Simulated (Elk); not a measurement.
## ZrB2: Kohn–Sham core eigenvalues

```
Zr B
1.0
     3.16752    0.00000    0.00000
    -1.58376    2.74316    0.00000
     0.00000    0.00000    3.55239
Zr B
1 2
Direct
  0.00000 0.00000 0.00000
  0.33333 0.66667 0.50000
  0.66667 0.33333 0.50000
```

Atoms are numbered in the order listed.

Structure from Materials Project entry mp-1472 (possibly hypothetical), not relaxed further.

Theory: DFT, PBE, all-electron APW+lo, Dirac cores, scalar-relativistic bands in Elk 11.2.3 with local patches.

Sampling and basis: a Γ-centred 10×10×8 k mesh, Fermi–Dirac smearing of 0.0272 eV, R·Kmax = 8 on the mean sphere radius, lmax = 10, no spin polarisation; no run of a second program bears this one out, and levels, gaps and moments can depend on Elk's basis and start.

Levels are Kohn–Sham eigenvalues in eV below the Fermi level. Cores are solved by the Dirac equation on point nuclei, without Breit or QED terms; the bands are scalar-relativistic. These are initial-state values: measured binding energies are usually larger (except deep s levels of the heaviest atoms), while splittings and shifts carry over better.

Zr1 (sphere radius 2.27 bohr, 37.26 e inside): 1s 17811.2, 2s 2462.1, 2p1/2 2253.3, 2p3/2 2167.4, 3s 398.35, 3p1/2 320.60, 3p3/2 306.93, 3d3/2 169.89, 3d5/2 167.40

(1) List the core levels of B2.

Results:

(1) 1s 173.27.

The Elk run behind this (3 atoms in its input) needed 76 s of wall time on one thread (processor not recorded).
